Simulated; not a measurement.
Set up this calculation, as the native input.

| Item | Value |
| --- | --- |
| Task | density of states |
| Functional | PBEsol |
| Potentials or basis | built-in PAW |
| Cutoff | 420 eV (not typed: the program's choice for these potentials) |
| k mesh | 8 × 8 × 4 |
| Occupations | fermi-dirac, width 0.05 eV |
| Spin | no spin polarisation |

The system is Ta2Se.

```
Ta Se
1.0
     3.37500    0.00000    0.00000
     0.00000    3.37500    0.00000
     0.00000    0.00000    9.83200
Ta Se
4 2
Cartesian
  0.0000 1.6875 9.0690
  1.6875 0.0000 0.7630
  0.0000 1.6875 2.4059
  1.6875 0.0000 7.4261
  0.0000 1.6875 6.2286
  1.6875 0.0000 3.6034
```

The input as run:

input.yaml

```yaml
crystal:
  lattice:
    - [3.375, 0.0, 0.0]
    - [0.0, 3.375, 0.0]
    - [0.0, 0.0, 9.832]
  atoms:
    - { symbol: Ta, position: [0.0, 0.5, 0.9224] }
    - { symbol: Ta, position: [0.5, 0.0, 0.0776] }
    - { symbol: Ta, position: [0.0, 0.5, 0.2447] }
    - { symbol: Ta, position: [0.5, 0.0, 0.7553] }
    - { symbol: Se, position: [0.0, 0.5, 0.6335] }
    - { symbol: Se, position: [0.5, 0.0, 0.3665] }
hamiltonian:
  xc: pbesol
  pseudopotentials: { kind: paw }
kpoints:
  mp_grid: { grid: [8, 8, 4] }
scf:
  occupations: { method: fermi_dirac, width: 0.05 }
  n_extra_bands: 15
output:
  forces: true
  stress: true
  eigenvalues: true
  dos: { projected: false, de: 0.05, nscf_kmesh: { grid: [12, 12, 6] } }
```

Potentials or basis: built-in PAW.

Run with:

```console
$ dft run input.yaml --threads 2 --pin off --max-ram 5632MiB --backend cpu --events-out ev --progress --plain --runs-dir out
```

Results of the run:

- Pressure: -2.9 GPa
- Largest force: 0.187 eV/Å
- Band gap on the k mesh: none (metal or under the smearing width)
- Density of states at the Fermi level: 3.35 states/eV per cell

Caveat: the PAW data sets come from PBE, with cores solved anew for the run's functional, which leaves a small shift of forces and pressure.

It took 26 s on 2 threads of Intel(R) Xeon(R) Processor @ 2.50GHz (Skylake/Cascade Lake), with other jobs on the host, peak memory 0.62 GiB.
